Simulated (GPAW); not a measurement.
Crystal: Fe.

```
Fe
1.0
     2.41537    0.00000    0.00000
     1.20126    2.35867    0.00000
     0.00726   -0.00016    4.27309
Fe
2
Direct
  0.13700 0.22948 0.25000
  0.86300 0.77052 0.75000
```

This isn't the form of Fe at room conditions, which is bcc.

| Quantity | Value |
| --- | --- |
| Program | GPAW 26.7.0 |
| Task | single point |
| Functional | PBEsol |
| Potentials or basis | PAW data sets generated in the run's folder for this functional |
| Cutoff | 600 eV |
| Basis | pw |
| k mesh | 12 × 11 × 6 |
| Occupations | fermi-dirac, width 0.05 eV |
| Spin | collinear spin, ferromagnetic start |
| Starting moments | [3.0, 3.0] μB |

On this cell: pressure -10.0 GPa; largest force 0.085 eV/Å; net moment 4.99 μB per cell; site moments Fe +2.49 μB; band gap on the k mesh none (metal or under the smearing width).

The same run follows on a disturbed copy (atoms moved at random, drawn with an rms of 0.05 Å):

```
Fe
1.0
     2.41537    0.00000    0.00000
     1.20126    2.35867    0.00000
     0.00726   -0.00016    4.27309
Fe
2
Direct
  0.13124 0.23900 0.25477
  0.86137 0.80432 0.74905
```

Problem. What does the disturbed cell give?

Solution. The energy (extrapolated to zero smearing) moves by +0.7 meV/atom; pressure -9.9 GPa; largest force 0.232 eV/Å; net moment 5.00 μB per cell; site moments Fe +2.50 μB; band gap on the k mesh none (metal or under the smearing width).

Forces in eV/Å, atoms in the order of the input:
```
Fe  -0.056  0.053 -0.219
Fe   0.056 -0.053  0.219
```

Stress tensor (GPa, compression positive):
```
 -9.54   0.78   0.10
  0.78 -10.53  -0.17
  0.10  -0.17  -9.51
```

Of two timed runs behind this (PBEsol single point; inputs of 2 atoms), the shorter needed 3.3 min of wall time and the longer 3.7 min, on one thread of Arm Neoverse V2. The hosts were shared with other jobs, which can slow a run.
